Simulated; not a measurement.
# FeN (F-43m): equation of state

Aim: energy against volume of FeN in PBE, for its equilibrium volume and stiffness.

All numbers are computed with an electronic-structure code; they aren't measurements. Logs are shortened: lines on timing, memory, paths and dates and some standing lists are left out, and cuts for length are marked.

## (1) Starting point

The structure is cubic, space group F-43m (No. 216). Conventional cell: a = 4.307 Å, b = 4.307 Å, c = 4.307 Å, α = 90.00°, β = 90.00°, γ = 90.00°. Fe (site symmetry -43m) has 4 N at 1.86 Å as nearest neighbours. N (site symmetry -43m) has 4 Fe at 1.86 Å as nearest neighbours.

## (2) Equation of state, PBE, collinear spin, ferromagnetic start

Potentials or basis: all-electron LAPW, scalar-relativistic.

This step only gathers the single runs of the series.

What came out:

```
Equilibrium volume : 9.41 Å³/atom (rough: see the caveat)
Bulk modulus       : 272 GPa (rough)
```

Energy against volume, from the lowest point:
| volume (Å³/atom) | energy (meV/atom) |
| --- | --- |
| 9.388 | 0.00 |
| 9.588 | 2.64 |
| 9.787 | 11.77 |
| 9.987 | 26.69 |
| 10.187 | 46.77 |
| 10.386 | 71.46 |
| 10.586 | 100.23 |

Caveat: the minimum lies near or beyond the end of the volumes run; the starting moments weren't kept.

Cost: the PBE equation of state behind this (2 atoms in its input) took 70 s on 2 threads of AMD EPYC 9R45 (Zen 5). The host was shared, so the time is rough. The program was a development build.
